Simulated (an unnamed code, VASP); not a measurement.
Given: the input of a run of VASP 6.6.1 on CuAu3.

INCAR

```
ALGO = Normal
EDIFF = 1E-7
ENCUT = 520
GGA = PE
ISIF = 2
ISMEAR = -1
LASPH = T
LCHARG = F
LREAL = F
LWAVE = F
NBANDS = 30
NELM = 60
PREC = Accurate
SIGMA = 0.05
```

KPOINTS

```
k-points
0
Gamma
  7 7 7
```

Contents of POSCAR:

```
CuAu3
1.0
    3.8987527127      0.0000000000      0.0000000000
    0.0000000000      3.8987527127      0.0000000000
    0.0000000000      0.0000000000      3.8987527127
Au Cu
3 1
Direct
    0.5000000000      0.5000000000      0.0000000000
    0.5000000000      0.0000000000      0.5000000000
    0.0000000000      0.5000000000      0.5000000000
    0.0000000000      0.0000000000      0.0000000000
```

Potentials or basis: VASP PAW PBE potentials, release 64 (Au, Cu).

Launch:

```bash
$ cat potpaw_PBE.64/Au/POTCAR potpaw_PBE.64/Cu/POTCAR > POTCAR
$ mpirun -np 1 vasp_std > vasp.out
```

Task: Set up the same calculation for the unnamed code. Potentials there: unnamed-code PAW.

Result: As run (the cutoff follows the program's own potentials):

The input input.yaml:

```yaml
crystal:
  lattice:
    - [3.8987527127, 0.0, 0.0]
    - [0.0, 3.8987527127, 0.0]
    - [0.0, 0.0, 3.8987527127]
  atoms:
    - { symbol: Au, position: [0.5, 0.5, 0.0] }
    - { symbol: Au, position: [0.5, 0.0, 0.5] }
    - { symbol: Au, position: [0.0, 0.5, 0.5] }
    - { symbol: Cu, position: [0.0, 0.0, 0.0] }
hamiltonian:
  xc: pbe
  pseudopotentials: { kind: paw }
kpoints:
  mp_grid: { grid: [7, 7, 7] }
scf:
  occupations: { method: fermi_dirac, width: 0.05 }
output:
  forces: true
  stress: true
  eigenvalues: true
```

Potentials or basis: unnamed-code PAW.

Launch:

```sh
$ dft run input.yaml --threads 2 --pin off --max-ram 5120MiB --backend cpu --events-out ev --progress --plain --runs-dir out
```

Both were run:

|  | VASP | unnamed code | unnamed code less VASP |
| --- | --- | --- | --- |
| gap on the k mesh at the Fermi level (eV) | none | none | - |
| pressure (GPa) | 21.0 | 21.3 | +0.29 |

A gap of «none» marks a metal or a gap that the smearing closes. The two sets of potentials don't hold the same shells in valence.

Spin-orbit coupling is left out, which matters for the levels of Au.

How long it took:

- unnamed code: 1.1 s of wall time on 2 threads of an Arm Neoverse V2, started by `dft run input.yaml --threads 2 --pin off --max-ram 5120MiB --backend cpu --events-out ev --progress --plain --runs-dir out`.

Each run was timed once on a shared host, so it is rough. A time includes anything else that the run computed. The unnamed code was a development build.
